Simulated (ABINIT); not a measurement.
# TiPd (Pm-3m) in ABINIT: a series of runs, part 2 of 2

ABINIT 10.8.3 (patched build). The steps go on from the part before.

## (3) Single point, PBE

File run.abi:

```
# Pseudopotentials
pp_dirpath "./"
pseudos "Pd.GGA_PBE-JTH.xml, Ti.GGA_PBE-JTH.xml"

# Structure
acell 3*1.0
rprim
     6.0093290763     0.0000000000     0.0000000000
     0.0000000000     6.0093290763     0.0000000000
     0.0000000000     0.0000000000     6.0093290763
ntypat 2
znucl 46 22
natom 2
typat 1 2
xred
     0.0000000000     0.0000000000     0.0000000000
     0.5000000000     0.5000000000     0.5000000000

# Plane-wave basis
ecut 598.650497 eV
pawecutdg 44.0

# k points
kptopt 1
ngkpt 10 10 10
nshiftk 1
shiftk 0.0 0.0 0.0

# Exchange and correlation
ixc 11

# Bands and occupations
nband 19
occopt 3
tsmear 0.05 eV

# SCF cycle
nstep 100
tolvrs 1.0e-9

# Output
iomode 3
prtwf 0
prtden 0
prteig 0
prtebands 0
enunit 2
```

Potentials or basis: JTH PAW PBE v2.0.

Command:

```console
$ abinit run.abi > log 2>&1
```

run.abo:

```text
.Version 10.8.3 of ABINIT
 Symmetries : space group Pm -3 m (#221); Bravais cP (primitive cubic)
================================================================================
 Values of the parameters that define the memory need of the present run
     intxc =       0    ionmov =       0      iscf =      17    lmnmax =      18
     lnmax =       6     mgfft =      27  mpssoang =       3    mqgrid =    3001
     natom =       2  nloc_mem =       2    nspden =       1   nspinor =       1
    nsppol =       1      nsym =      48    n1xccc =       1    ntypat =       2
    occopt =       3   xclevel =       2
       mpw =        1082          nfft =       19683          nkpt =          56
 PAW method is used; the additional fine FFT grid is defined by:
   mgfftf=        36    nfftf =     46656
================================================================================
================================================================================

--------------------------------------------------------------------------------
------------- Echo of variables that govern the present computation ------------
--------------------------------------------------------------------------------
 -outvars: echo values of preprocessed input variables --------
            acell      1.0000000000E+00  1.0000000000E+00  1.0000000000E+00 Bohr
              amu      1.06420000E+02  4.78800000E+01
             ecut      2.20000000E+01 Hartree
           enunit           2
                       outvar_i_n : Printing only first  50 k-points.
              ixc          11
                       outvar_i_n : Printing only first  50 k-points.
         kptrlatt       10    0    0      0   10    0      0    0   10
          kptrlen      6.00932908E+01
            natom           2
            nband          19
            ngfft          27      27      27
          ngfftdg          36      36      36
             nkpt          56
            nstep         100
             nsym          48
           ntypat           2
                       prtocc : prtvol=0, do not print more k-points.
           occopt           3
        pawecutdg      4.40000000E+01 Hartree
         pawxcdev           0
           prtden           0
        prtebands           0
           prteig           0
            prtwf           0
            rprim      6.0093290763E+00  0.0000000000E+00  0.0000000000E+00
                       0.0000000000E+00  6.0093290763E+00  0.0000000000E+00
                       0.0000000000E+00  0.0000000000E+00  6.0093290763E+00
          spgroup         221
           tolvrs      1.00000000E-09
           tsmear      1.83746611E-03 Hartree
            typat      1  2
           useylm           1
                       outvars : Printing only first  50 k-points.
           xangst      0.0000000000E+00  0.0000000000E+00  0.0000000000E+00
                       1.5899999989E+00  1.5899999989E+00  1.5899999989E+00
            xcart      0.0000000000E+00  0.0000000000E+00  0.0000000000E+00
                       3.0046645382E+00  3.0046645382E+00  3.0046645382E+00
             xred      0.0000000000E+00  0.0000000000E+00  0.0000000000E+00
                       5.0000000000E-01  5.0000000000E-01  5.0000000000E-01
            znucl       46.00000   22.00000

================================================================================

 chkinp: Checking input parameters for consistency.

================================================================================
== DATASET  1 ==================================================================

--- !DatasetInfo
iteration_state: {dtset: 1, }
dimensions: {natom: 2, nkpt: 56, mband: 19, nsppol: 1, nspinor: 1, nspden: 1, mpw: 1082, }
cutoff_energies: {ecut:  22.0, pawecutdg:  44.0, }
electrons: {nelect:   3.00000000E+01, charge:   0.00000000E+00, occopt:   3.00000000E+00, tsmear:   1.83746611E-03, }
meta: {optdriver: 0, ionmov: 0, optcell: 0, iscf: 17, paral_kgb: 0, }
...
[... 122 lines left out ...]

================================================================================

 ----iterations are completed or convergence reached----

 Mean square residual over all n,k,spin=   11.148E-08; max=  81.905E-06
 reduced coordinates (array xred) for    2 atoms
       0.000000000000      0.000000000000      0.000000000000
       0.500000000000      0.500000000000      0.500000000000
 rms dE/dt=  0.0000E+00; max dE/dt=  0.0000E+00; dE/dt below (all hartree)
    1       0.000000000000      0.000000000000      0.000000000000
    2       0.000000000000      0.000000000000      0.000000000000

 cartesian coordinates (angstrom) at end:
    1      0.00000000000000     0.00000000000000     0.00000000000000
    2      1.58999999891869     1.58999999891869     1.58999999891869

 cartesian forces (hartree/bohr) at end:
    1     -0.00000000000000    -0.00000000000000    -0.00000000000000
    2     -0.00000000000000    -0.00000000000000    -0.00000000000000
 frms,max,avg= 0.0000000E+00 0.0000000E+00   0.000E+00  0.000E+00  0.000E+00 h/b

 cartesian forces (eV/Angstrom) at end:
    1     -0.00000000000000    -0.00000000000000    -0.00000000000000
    2     -0.00000000000000    -0.00000000000000    -0.00000000000000
 frms,max,avg= 0.0000000E+00 0.0000000E+00   0.000E+00  0.000E+00  0.000E+00 e/A
 length scales=  1.000000000000  1.000000000000  1.000000000000 bohr
              =  0.529177210544  0.529177210544  0.529177210544 angstroms
 Fermi (or HOMO) energy (hartree) =   0.37383   Average Vxc (hartree)=  -0.43145
 Eigenvalues (hartree) for nkpt=  56  k points:
 kpt#   1, nband= 19, wtk=  0.00100, kpt=  0.0000  0.0000  0.0000 (reduced coord)
  -2.75382   -1.74041   -1.49324   -1.49324   -1.49324   -0.86418   -0.86418   -0.86418
   0.10573    0.18719    0.18719    0.26400    0.26400    0.26400    0.39028    0.39028
   0.45106    0.45106    0.45106
      occupation numbers for kpt#   1
   2.00000    2.00000    2.00000    2.00000    2.00000    2.00000    2.00000    2.00000
   2.00000    2.00000    2.00000    2.00000    2.00000    2.00000    0.00026    0.00026
   0.00000    0.00000    0.00000
 prteigrs : prtvol=0 or 1, do not print more k-points.

 Fermi (or HOMO) energy (eV) =  10.17241   Average Vxc (eV)= -11.74023
 Eigenvalues (   eV  ) for nkpt=  56  k points:
 kpt#   1, nband= 19, wtk=  0.00100, kpt=  0.0000  0.0000  0.0000 (reduced coord)
 -74.93528  -47.35905  -40.63301  -40.63301  -40.63301  -23.51542  -23.51542  -23.51542
   2.87699    5.09377    5.09377    7.18383    7.18383    7.18383   10.61997   10.61997
  12.27395   12.27395   12.27395
 prteigrs : prtvol=0 or 1, do not print more k-points.

--- !EnergyTerms
iteration_state     : {dtset: 1, }
comment             : Components of total free energy in Hartree
kinetic             :  2.06262550751122E+01
hartree             :  2.81321723000711E+01
xc                  : -7.51874346641963E+00
Ewald energy        : -1.39307694602065E+02
psp_core            :  9.81965225651404E+00
local_psp           : -8.94245630280553E+01
PAW spherical_terms : -9.83050078733496E+00
internal            : -1.87503422252178E+02
'-kT*entropy'       : -8.05293017658734E-04
total_energy        : -1.87504227545196E+02
total_energy_eV     : -5.10224995848663E+03
...

--- !EnergyTermsDC
iteration_state     : {dtset: 1, }
comment             : '"Double-counting" decomposition of free energy'
band_energy         : -1.95857472338518E+01
Ewald energy        : -1.39307694602065E+02
psp_core            :  9.81965225651404E+00
xc_dc               : -2.71062952289221E+01
PAW spherical_terms : -1.13233420108642E+01
internal            : -1.87503426819189E+02
'-kT*entropy'       : -8.05293017658734E-04
total_energy_dc     : -1.87504232112207E+02
total_energy_dc_eV  : -5.10225008276134E+03
...

--- !EnergyTermsWithPAWCore
iteration_state     : {dtset: 1, }
comment             : 'Components of total free energy, including PAW core contributions'
Total energy        : -5.89987182600246E+03
Total energy DC     : -5.89987183056947E+03
Total energy (eV)   : -1.60543691059134E+05
Total energy DC (eV): -1.60543691183409E+05
...

 Cartesian components of stress tensor (hartree/bohr^3)
  sigma(1 1)=  1.13140458E-05  sigma(3 2)=  0.00000000E+00
  sigma(2 2)=  1.13140458E-05  sigma(3 1)=  0.00000000E+00
  sigma(3 3)=  1.13140458E-05  sigma(2 1)=  0.00000000E+00

-Cartesian components of stress tensor (GPa)         [Pressure= -3.3287E-01 GPa]
- sigma(1 1)=  3.32870719E-01  sigma(3 2)=  0.00000000E+00
- sigma(2 2)=  3.32870719E-01  sigma(3 1)=  0.00000000E+00
- sigma(3 3)=  3.32870719E-01  sigma(2 1)=  0.00000000E+00

== END DATASET(S) ==============================================================
================================================================================

 -outvars: echo values of variables after computation  --------
            acell      1.0000000000E+00  1.0000000000E+00  1.0000000000E+00 Bohr
           etotal     -1.8750423211E+02
            fcart     -0.0000000000E+00 -0.0000000000E+00 -0.0000000000E+00
                      -0.0000000000E+00 -0.0000000000E+00 -0.0000000000E+00
            rprim      6.0093290763E+00  0.0000000000E+00  0.0000000000E+00
                       0.0000000000E+00  6.0093290763E+00  0.0000000000E+00
                       0.0000000000E+00  0.0000000000E+00  6.0093290763E+00
           strten      1.1314045776E-05  1.1314045776E-05  1.1314045776E-05
                       0.0000000000E+00  0.0000000000E+00  0.0000000000E+00
           xangst      0.0000000000E+00  0.0000000000E+00  0.0000000000E+00
                       1.5899999989E+00  1.5899999989E+00  1.5899999989E+00
             xred      0.0000000000E+00  0.0000000000E+00  0.0000000000E+00
                       5.0000000000E-01  5.0000000000E-01  5.0000000000E-01
 Calculation completed.
```

Results:

| Property | Result |
| --- | --- |
| Free energy | -5102.2501 eV |
| Pressure | -0.3 GPa |
| Band gap on the k mesh | none (metal or under the smearing width) |
| Valence electrons inside the program's atomic spheres | Pd 16.99; Ti 10.07 |

## (4) The reference run

An earlier run on the cell as given: functional PBE; potentials or basis JTH PAW PBE v2.0; cutoff 599 eV; k mesh 8 × 8 × 8; occupations fermi-dirac, width 0.05 eV; no spin polarisation.

- Pressure: -0.3 GPa
- Band gap on the k mesh: none (metal or under the smearing width)
- Valence electrons inside the program's atomic spheres: Pd 16.99; Ti 10.07

## (5) Overview

```csv
level,k mesh,gap on the mesh (eV),pressure (GPa)
PBEsol,6 × 6 × 6,none,-7.0
PBE,10 × 10 × 10,none,-0.3
PBE,8 × 8 × 8,none,-0.3
```

Alike in all rows: task single point; potentials or basis JTH PAW PBE v2.0; no spin polarisation; cell as given; cutoff (eV) 599; smearing fermi-dirac 0.05 eV.

Every run on the cell as given and a fine mesh finds a metal. The pressure there spans -7.0 GPa (PBEsol) to -0.3 GPa (PBE); a positive pressure means that this level wants a larger cell, a negative one a smaller.

Caveats: the PAW data sets were made with another functional, which shifts forces and pressure a little (some runs).

Total energies depend on the potentials used, so only differences within one code and one set of settings carry meaning.
